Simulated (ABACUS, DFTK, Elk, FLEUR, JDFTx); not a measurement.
GaAs: energy against volume and a worked fit

```
As Ga
1.0
     0.00000    2.82685    2.82685
     2.82685    0.00000    2.82685
     2.82685    2.82685    0.00000
As Ga
1 1
Direct
  0.75000 0.75000 0.75000
  0.00000 0.00000 0.00000
```

The cell was scaled at fixed shape and fractions and run with JDFTx, PseudoDojo-SR-PBEsol-0.4.1-standard with smoothed tails, cutoff 1143 eV; PBEsol, k mesh 8 × 8 × 8 on the cell of 2 atoms, fermi-dirac occupations of 0.05 eV, no spin polarisation, no spin-orbit coupling. Energies are those that the program minimises, any entropy of the smearing included.

```tsv
V (Å³/atom)	energy over the lowest row (meV/atom)
21.2342	22.397
21.6860	10.124
22.1378	2.839
22.5896	0.000
23.0414	1.142
23.4932	?
23.9450	13.591
```

Question: Fit the third-order Birch-Murnaghan form, give V0, B0 and B′, and predict the energy left open.

Answer: With y = (V0/V)^(2/3), E = E0 + (9 V0 B0/16) [(y - 1)³ B′ + (y - 1)² (6 - 4y)]. Least squares through the rows shown give V0 = 22.6791 Å³/atom, E0 = -0.069 meV, B0 = 68.83 GPa (1 eV/Å³ = 160.218 GPa) and B′ = 4.82, with a largest miss of 0.007 meV. At V = 23.4932 the form with these constants gives 5.793 meV; the run gave 5.822 meV an atom. Other set-ups at this level, from all their volumes (Å³/atom, GPa): ABACUS, PseudoDojo NC SR 0.4.1 PBEsol standard, plane waves: V0 22.677, B0 68.84; DFTK, PseudoDojo SR PBEsol 0.4.1 standard (PBEsol): V0 22.678, B0 68.84; Elk, all-electron APW+lo, large basis: V0 22.657, B0 68.89; FLEUR, all-electron, FLAPW: V0 22.651, B0 68.96. Measured volume: 22.58 Å³/atom at 300 K (pmc:10405594, doi:10.1107/S1600576723004302), so the fit lies +0.4 % from it. The runs are for a static lattice.

Wall-clock times with 2 atoms in the input, where recorded: PBEsol equation of state in Elk, 9.2 min on 4 threads of Arm Neoverse V2. The hosts were shared, so the times are rough.
